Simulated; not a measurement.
# MnAu: the effect of functional

Crystal: MnAu.

```
Au Mn
1.0
     3.14228    0.00000    0.00000
     0.00000    3.14228    0.00000
     0.00000    0.00000    3.14228
Au Mn
1 1
Direct
  0.00000 0.00000 0.00000
  0.50000 0.50000 0.50000
```

The cell comes from a database or a generator and needn't be the stable form of this composition.

The cell isn't the ideal one: volume scaled by 0.94.

Alike in all runs:

| Item | Value |
| --- | --- |
| Program | unnamed code |
| Task | single point |
| Potentials or basis | all-electron LAPW, scalar-relativistic |
| Cutoff | 264 eV (chosen from the basis error) |
| Basis error allowed | 0.001 eV/atom |
| k mesh | 8 × 8 × 8 |
| Occupations | fermi-dirac, width 0.05 eV |
| Spin | collinear spin, ferromagnetic start |
| Starting moments | [0.0, 4.0] μB |

```tsv
functional	pressure (GPa)	moment (μB)
LDA	?	?
PBEsol	1.0	3.90
r2SCAN	10.0	4.26
```

Problem. What does the run with functional LDA give?

Solution. Pressure -4.9 GPa; moment 3.85 μB.

Wall times with 2 atoms in the input: PBEsol single point, 20 s; r2SCAN single point, 34 s; LDA single point, 54 s. They ran on 2 threads of Arm Neoverse V1. This isn't a like-for-like benchmark. The hosts were shared, and the program was a development build.
